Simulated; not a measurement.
# Vacancy on the Ba site of Ba2N

The computed numbers are results of PBE, scalar-relativistic (no spin polarisation) in a plane-wave PAW code at 420 eV, 2×2×2 k-mesh, Gaussian smearing of 0.05 eV; PAW files: the program's generated set soft_2.

The chain of runs began from a cell as deposited in COD, expanded in volume.

One Ba atom is removed from a 2×2×2 supercell (24 sites) at the volume of the relaxed crystal; the cell stays neutral and its atoms are relaxed. The perfect supercell:

```
CELL_PARAMETERS angstrom
4.02750 2.32528 15.12709
-4.02750 2.32528 15.12709
0.00000 -4.65056 15.12709
ATOMIC_POSITIONS crystal
Ba 0.13381 0.13381 0.13381
Ba 0.36619 0.36619 0.36619
N 0.50000 0.50000 0.50000
Ba 0.13381 0.13381 0.63381
Ba 0.36619 0.36619 0.86619
N 0.50000 0.50000 0.00000
Ba 0.13381 0.63381 0.13381
Ba 0.36619 0.86619 0.36619
N 0.50000 0.00000 0.50000
Ba 0.13381 0.63381 0.63381
Ba 0.36619 0.86619 0.86619
N 0.50000 0.00000 0.00000
Ba 0.63381 0.13381 0.13381
Ba 0.86619 0.36619 0.36619
N 0.00000 0.50000 0.50000
Ba 0.63381 0.13381 0.63381
Ba 0.86619 0.36619 0.86619
N 0.00000 0.50000 0.00000
Ba 0.63381 0.63381 0.13381
Ba 0.86619 0.86619 0.36619
N 0.00000 0.00000 0.50000
Ba 0.63381 0.63381 0.63381
Ba 0.86619 0.86619 0.86619
N 0.00000 0.00000 0.00000
```

Task: What does it cost to form the vacancy, with the atom put into elemental Ba in its standard state?

Result: 1.51 eV. So small a cell and so coarse a mesh can leave errors of tenths of an eV, and no corrections are included. The vacancy's nearest images are 8.1 Å away.

The relaxed cell with the vacancy (pressure -0.1 GPa against -0.1 GPa without it; gap zero (metallic) against zero (metallic)):

```
CELL_PARAMETERS angstrom
4.02750 2.32528 15.12709
-4.02750 2.32528 15.12709
0.00000 -4.65056 15.12709
ATOMIC_POSITIONS crystal
Ba 0.12587 0.14502 0.14502
Ba 0.36740 0.36565 0.36565
N 0.46020 0.51550 0.51550
Ba 0.13503 0.13173 0.63503
Ba 0.35758 0.37984 0.85758
N 0.49981 0.50066 0.99981
Ba 0.13503 0.63503 0.13173
Ba 0.35758 0.85758 0.37984
N 0.49981 0.99981 0.50066
Ba 0.12959 0.62959 0.62959
Ba 0.36696 0.86696 0.86696
N 0.50092 0.00092 0.00092
Ba 0.63386 0.13386 0.13386
N 0.99960 0.49960 0.49960
Ba 0.64502 0.14502 0.62587
Ba 0.86565 0.36565 0.86740
N 0.01550 0.51550 0.96020
Ba 0.64502 0.62587 0.14502
Ba 0.86565 0.86740 0.36565
N 0.01550 0.96020 0.51550
Ba 0.63173 0.63503 0.63503
Ba 0.87984 0.85758 0.85758
N 0.00066 0.99981 0.99981
```

A hop into the vacancy was tried too, but its band gave no sound barrier (unconverged, held by symmetry or too near the vacancy's images), so it is left out.

No spin–orbit coupling, a notable omission for heavy elements. The k-mesh is coarse, so small energy differences aren't converged.

Run times: 3 timed runs behind this (inputs of 23 to 24 atoms) needed 2.9 s to 8.1 min of wall time each, on 8 threads of Arm Neoverse V2. For example: PBE single point (24 atoms), 2.9 s; PBE relaxation (23 atoms), 37 s. Launch command: `dft run input.yaml --threads 8 --pin off --max-ram 12288MiB --backend cpu --events-out ev --progress --plain --runs-dir out`. The times give a sense of scale, and aren't a controlled comparison. The hosts were shared with other jobs. The program was a development build.
